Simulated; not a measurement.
This script for a projected density of states of CaSb₂, space group P2_1/m with the program's Python interface holds a mistake.

`pdos.py`
```python
'''Which atoms and shells make the states of CaSb2.'''

import sys
import warnings

import dft as az
import matplotlib.pyplot as plt
import numpy as np

XC = 'pbesol'
VDW = 'd3bj'
KGRID = (6, 6, 4)
SMEARING = 'Fixed'
N_EMPTY = 18


def main() -> None:
    warnings.simplefilter('ignore', az.DeckWarning)

    system = (
        az.Lattice.from_parameters(4.696732, 4.270804, 9.00104, alpha=90.0, beta=103.02943, gamma=90.0)
        .atom('Ca', (0.40929, 0.25, 0.28778))
        .atom('Ca', (0.59071, 0.75, 0.71222))
        .atom('Sb', (0.80039, 0.25, 0.01947))
        .atom('Sb', (0.19961, 0.75, 0.98053))
        .atom('Sb', (0.04999, 0.25, 0.61697))
        .atom('Sb', (0.95001, 0.75, 0.38303))
    )

    model = (
        system.calculation()
        .functional(XC, dispersion=VDW)
        .basis(38 * az.Ry)
        .kpoints(*KGRID)
        .occupations(SMEARING)
        .scf(extra_bands=N_EMPTY)
        .density_of_states(projected=True, energy_step=0.05)
    )
    try:
        out = model.run(threads=1)
    except az.NonConvergedError as error:
        sys.exit(f'no convergence: {error}')
    except az.RefusalError as error:
        sys.exit(f'input refused: {error}')
    r = out.report

    dos = out.density_of_states()
    energy = np.asarray(dos.energies_ev) - dos.fermi_ev
    curves = {}
    for site in out.projected_density_of_states().sites:
        for shell in site.shells:
            weight = sum(np.sum(curve.g_bin_mean_per_ev, axis=0) for curve in shell.curves)
            name = f'{site.species} {shell.label}'
            curves[name] = curves.get(name, 0) + weight

    window = (energy > -10) & (energy < 6)
    fig, ax = plt.subplots(figsize=(5.5, 3.5))
    for name, g in curves.items():
        if g[window].max() > 0.05:
            ax.plot(energy[window], g[window], label=name, lw=1)
            print(f'{name:8s} peak {g[window].max():7.3f} states/eV at {energy[window][g[window].argmax()]:6.2f} eV')
    ax.set(xlabel='E - E_F (eV)', ylabel='states/eV')
    ax.legend(fontsize=7)
    fig.tight_layout()
    fig.savefig('pdos.png', dpi=100)


if __name__ == '__main__':
    main()
```

`python pdos.py` gives:
```text
RunWarning: iter 1: σ=0 fill of 40 bands saw a band overlap (occupied 9.7071 eV > unoccupied 9.3128 eV) — on an unconverged iterate often a transient of an unconverged empty band; one that stands at [...]
RunWarning: the bands overlap at the fill by count (40 filled at each k-point of a channel): the highest filled level, 9.723036 eV at k-index 0, stands 0.4338 eV over the lowest empty one, 9.289207 [...]
Ca 4S    peak   0.936 states/eV at   2.15 eV
Sb 5S    peak   2.596 states/eV at  -8.80 eV
Sb 5P    peak   4.901 states/eV at  -2.95 eV
```
(Warnings from the package without file and line, shortened.)

No error stopped it. What is wrong with the input all the same?

The fault: fixed occupations, though the bands overlap at this level of theory. The change:

```diff
--- before
+++ after
@@ -12,3 +12,4 @@
 KGRID = (6, 6, 4)
-SMEARING = 'Fixed'
+SMEARING = 'fermi_dirac'
+SMEARING_WIDTH = 0.05
 N_EMPTY = 18
@@ -34,3 +35,3 @@
         .kpoints(*KGRID)
-        .occupations(SMEARING)
+        .occupations(SMEARING, width=SMEARING_WIDTH)
         .scf(extra_bands=N_EMPTY)
```

With that change:

```console
$ python pdos.py
Ca 4S    peak   0.906 states/eV at   2.37 eV
Sb 5S    peak   2.689 states/eV at  -8.53 eV
Sb 5P    peak   4.764 states/eV at  -2.73 eV
```

Reading the output:
- Dispersion corrections can be off by several per cent in the lattices of metals, and by several GPa in the pressure at a fixed cell.
- The empty d shell of the heavier alkali and alkaline-earth atoms, which makes much of a conduction band, may have no channel.
- Peaks are the largest values inside the energy window taken; deeper bands lie outside it.
- This cell is a computed structure, which may not be the phase found in nature.
- Curves are summed over the cell's atoms. Only shells that the potentials hold have channels, so projections don't add up to the total, least of all where a shell is missing (p of most metals); heights and places of peaks move with the mesh.
- The computed bands are complete only to about 5.4 eV above the Fermi level; beyond that the density of states is undercounted.
- Timing: 46 s on 1 thread of Arm Neoverse V1 (shared host), peak memory 0.77 GiB.
